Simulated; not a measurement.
## Relaxing HfH₂

All numbers below come from DFT PBE, scalar-relativistic, plane waves, PAW. Run with 420 eV cutoff, 10×10×8 k-mesh, Gaussian smearing of 0.10 eV, no spin polarisation.

What was changed: biaxial strain in the a-b plane, c and atoms relaxed: +2.0 %.

Spin–orbit coupling is left out, which can shift energies with elements as heavy as these.

Input:

```yaml
crystal:
  lattice:
    - [3.5610359952, 0.0, 0.0]
    - [0.0, 3.5610359952, 0.0]
    - [0.0, 0.0, 4.2567334283]
  atoms:
    - { symbol: Hf, position: [0.0, 0.0, 0.0] }
    - { symbol: Hf, position: [0.5, 0.5, 0.5] }
    - { symbol: H, position: [0.0, 0.5, 0.25] }
    - { symbol: H, position: [0.5, 0.0, 0.25] }
    - { symbol: H, position: [0.5, 0.0, 0.75] }
    - { symbol: H, position: [0.0, 0.5, 0.75] }
basis:
  ecutwfc: 420
kpoints:
  mp_grid: { grid: [10, 10, 8] }
hamiltonian:
  xc: pbe
scf:
  occupations: { method: gaussian, width: 0.1 }
output:
  forces: true
  stress: true
  eigenvalues: true
relax:
  adjacent_minimum: "off"
  f_tol: 0.008
  max_steps: 40
  cell: { stress_tol: 0.05, fix: [a, b, gamma] }
```

F is the free energy. Steps run on the plane waves of an earlier cell, but the last one, and at times one on the way, on a freshly chosen basis, so a repeated geometry can differ a little in energy. The held parts of the cell keep their stress, so P needn't end at zero.

Steps:

| step | F − F(1) (eV) | largest force component (eV/Å) | V (Å³/atom) | P (GPa) |
| --- | --- | --- | --- | --- |
| 1 | 0.0000 | 0.000 | 8.997 | -4.21 |
| 2 | 0.0069 | 0.000 | 8.688 | 0.18 |
| 3 | -0.0060 | 0.000 | 8.886 | -2.70 |
| 4 | -0.0060 | 0.000 | 8.879 | -2.61 |
| 5 | -0.0052 | 0.000 | 8.879 | -2.61 |

Relaxed structure:

```xyz
6
Lattice="3.5610 0.0000 0.0000 0.0000 3.5610 0.0000 0.0000 0.0000 4.2010" Properties=species:S:1:pos:R:3 pbc="T T T"
Hf    0.0000    0.0000    0.0000
Hf    1.7805    1.7805    2.1005
H     0.0000    1.7805    1.0503
H     1.7805    0.0000    1.0503
H     1.7805    0.0000    3.1508
H     0.0000    1.7805    3.1508
```

The structure is tetragonal, space group I4/mmm (No. 139). The conventional cell has a = 3.561 Å, b = 3.561 Å, c = 4.201 Å, α = 90.00°, β = 90.00°, γ = 90.00°. Hf (site symmetry 4/mmm) has 8 H at 2.07 Å as nearest neighbours. H (site symmetry -4m2) has 4 Hf at 2.07 Å and 2 H at 2.10 Å as nearest neighbours.

The run converged. The run took of the order of 60 core-seconds.